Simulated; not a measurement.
LaAg:

```
CELL_PARAMETERS angstrom
3.76000 0.00000 0.00000
0.00000 3.76000 0.00000
0.00000 0.00000 3.76000
ATOMIC_POSITIONS crystal
La 0.50000 0.50000 0.50000
Ag 0.00000 0.00000 0.00000
```

Base run:

```yaml
Program: an electronic-structure code
Functional: LDA
Potentials_or_basis: all-electron LAPW, scalar-relativistic
Cutoff: 167 eV
Density_cutoff: 669 eV
Basis_error_allowed: 0.001 eV/atom
k_mesh: 7 × 7 × 7
Occupations: fermi-dirac, width 0.05 eV
Spin: no spin polarisation
```

Its results: pressure -2.5 GPa.

Q: The run is repeated on the same cell with these changes: functional from LDA to PBEsol. What comes out?

A: Pressure -0.4 GPa.

PBEsol binds less tightly than LDA, so the same cell stands under more pressure.

Not every run made on this cell is shown here.

Cost: of two timed runs behind this (inputs of 2 atoms), the shorter took 6.5 s of wall time and the longer 6.8 s, on 2 threads of AMD EPYC 7R43 (Zen 3). The hosts were shared with other jobs. The program was a development build.
